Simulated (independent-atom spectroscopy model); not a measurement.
Simulated survey. Each area is atoms × Dirac-Hartree-Slater cross section × dipole angular factor (unpolarised light) × TPP-2M mean free path, with flat transmission and tabulated elemental binding energies, so there are no chemical shifts. The TPP-2M gap parameter is set to 0, which shortens the paths if the solid is an insulator. Listed are full shells bound by more than 14 eV, with kinetic energy above 150 eV and area above 1 % of the strongest (a doublet is listed only if both partners pass the cuts on binding and kinetic energy, and then whole if its stronger partner passes 1 %); Auger lines and the 2s levels of N, O and F are left out, and shallow levels are bands in real solids. Conditions: photon energy 1253.6 eV, 54.7° between source and analyser; density 4.17 g/cm³.

Problem. Every element of the compound shows at least one peak. Which elements are present, and in what ratio?

| binding energy (eV) | relative intensity |
| --- | --- |
| 27.0 | 5.9 |
| 30.8 | 8.3 |
| 32.6 | 4.3 |
| 56.4 | 4.1 |
| 69.0 | 65.9 |
| 70.0 | 45.2 |
| 182.0 | 100.0 |
| 189.0 | 51.2 |
| 202.3 | 55.3 |
| 205.0 | 38.0 |
| 257.0 | 41.5 |
| 360.6 | 47.2 |
| 376.1 | 23.5 |
| 466.6 | 16.6 |
| 532.0 | 24.0 |

In this model the signal per atom, relative to the largest, is 0.602 for the peak at 182.0, 1.00 for the peak at 202.3, 0.433 for the peak at 532.0.

Solution. NbBr₃O. Assignments: 27.0 Br 4s, 30.8 Nb 4p3/2, 32.6 Nb 4p1/2, 56.4 Nb 4s, 69.0 Br 3d5/2, 70.0 Br 3d3/2, 182.0 Br 3p3/2, 189.0 Br 3p1/2, 202.3 Nb 3d5/2, 205.0 Nb 3d3/2, 257.0 Br 3s, 360.6 Nb 3p3/2, 376.1 Nb 3p1/2, 466.6 Nb 3s, 532.0 O 1s. Intensity over signal per atom gives Br 100.0/0.602 ≈ 170, Nb 55.3/1.00 ≈ 55, O 24.0/0.433 ≈ 55, in the ratio 3 : 1 : 1.
